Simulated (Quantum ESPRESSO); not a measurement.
# ZrO2 under changes of volume

One of the cells (11.730 Å³/atom); the others are scaled copies at fixed shape and fractional positions:

```
Zr O
1.0
     5.14870    0.00000    0.00000
     0.00000    5.20230    0.00000
    -0.84776    0.00000    5.25516
Zr O
4 8
Direct
  0.27620 0.46030 0.70900
  0.72380 0.96030 0.79100
  0.72380 0.53970 0.29100
  0.27620 0.03970 0.20900
  0.06940 0.16850 0.84630
  0.93060 0.66850 0.65370
  0.93060 0.83150 0.15370
  0.06940 0.33150 0.34630
  0.44900 0.74410 0.97920
  0.55100 0.24410 0.52080
  0.55100 0.25590 0.02080
  0.44900 0.75590 0.47920
```

```yaml
Program: Quantum ESPRESSO 7.5
Functional: PBE
Potentials_or_basis: SG15 PBE 1.2
Cutoff: 952 eV
Density_cutoff: 3810 eV
k_mesh: 3 × 3 × 3
Occupations: fermi-dirac, width 0.05 eV
Spin: no spin polarisation
```

```csv
volume (Å³/atom),energy over the lowest point (meV/atom),gap on the mesh (eV),largest force (eV/Å)
11.026,60.94,4.01,0.462
11.261,33.25,3.93,0.322
11.495,14.81,3.85,0.206
11.730,3.80,3.77,0.142
11.965,0.00,3.70,0.172
12.199,2.84,3.62,0.253
12.434,?,?,?
```

What does the run at 12.434 Å³/atom give?

Energy over the lowest point 11.47 meV/atom; gap on the mesh 3.55 eV; largest force 0.344 eV/Å.

Worked out: A Birch-Murnaghan fit of order 3 (a polynomial in V^(-2/3)) to the other rows has its minimum at 11.98 Å³/atom with B0 = V·E''(V) = 224 GPa and B' = 4.1 at fixed shape and positions, which overstates the stiffness. It gives 11.40 meV/atom at 12.434 Å³/atom, against the run's 11.47. A straight line through the other rows of the gap, of slope -3.84 eV per unit of ln V, extrapolates to 3.55 eV, against the run's 3.55.

Energies are extrapolated to zero smearing.

Caveats: some runs use coarse meshes; an odd mesh through Γ misses points on the zone boundary, where band edges often lie. Spin-orbit coupling on Zr is left out.

Cost: 7 timed runs behind this (PBE single point; inputs of 12 atoms) took 64 to 75 s of wall time each (median 67 s), on 2 MPI ranks of Arm Neoverse V2. Launch command: `OMP_NUM_THREADS=1 mpirun -n 2 pw.x -nk 2 -in pw.in > pw.out`. The hosts were shared, so the times are rough.
